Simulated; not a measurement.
ZnS: what 5 defects on Zn sites do to their neighbours

Host: ZnS (wurtzite type, P6_3mc), a cell from the COD. Each run holds one defect in a supercell and relaxes the ions at the host's lattice; DFT with the program (plane waves and PAW, scalar-relativistic, PBE). Charged cells have a uniform background.

| defect | cell charge | atoms in the cell | neighbours in the host (Å) | after relaxing (Å) | change (%) | gap on the mesh (eV) |
| --- | --- | --- | --- | --- | --- | --- |
| Cu for Zn | -1 | 32 | 4 S at 2.31–2.40 | 2.29 | -1.8 | 1.2 |
| Ag for Zn | -1 | 48 | 4 S at 2.31–2.40 | 2.47 | +5.7 | 1.6 |
| Cd for Zn | 0 | 32 | 4 S at 2.31–2.40 | ? | ? | ? |
| In for Zn | +1 | 32 | 4 S at 2.31–2.40 | 2.46 | +5.2 | 1.9 |
| Sn for Zn | 0 | 32 | 4 S at 2.31–2.40 | 2.63–2.79 | +14.2 | 1.0 |

(1) Estimate the withheld values for Cd for Zn.

Answers

(1) after relaxing (Å): 2.47; change (%): +5.9; gap on the mesh (eV): 2.2. The neighbours move outwards for Ag for Zn (-1), Cd for Zn, In for Zn (+1) and Sn for Zn. They move inwards for Cu for Zn (-1). The widest shell is that of Sn for Zn (+14.2 %), the tightest that of Cu for Zn (-1) (-1.8 %). Over the substituted atoms the rank correlation of the mean distance with the covalent radius of the new atom is 0.30; the charge of the cells differs too.

The perfect cells hold 32 to 48 atoms, so the defects feel their images, and rows with different cells compare less closely. The calculated pressure of the neutral cells reaches 5 GPa. The atoms started on their sites, so minima off the site may be missed. Runs in which the defect rebuilt its surroundings (a neighbour moved by more than 0.75 Å, or the shell split) are left out, so the table shows the tamer cases.

Timing: 5 timed runs behind this (inputs of 32 to 48 atoms) needed 6.4 to 14 min of wall time each (median 8.2 min), on 1 to 4 threads of various AMD EPYC and Arm Neoverse processors. Launch command of the longest: `dft run input.yaml --threads 1 --pin off --max-ram 3072MiB --backend cpu --events-out ev --progress --plain --runs-dir out`. The machines were shared, so the times are rough. The program was a development build.
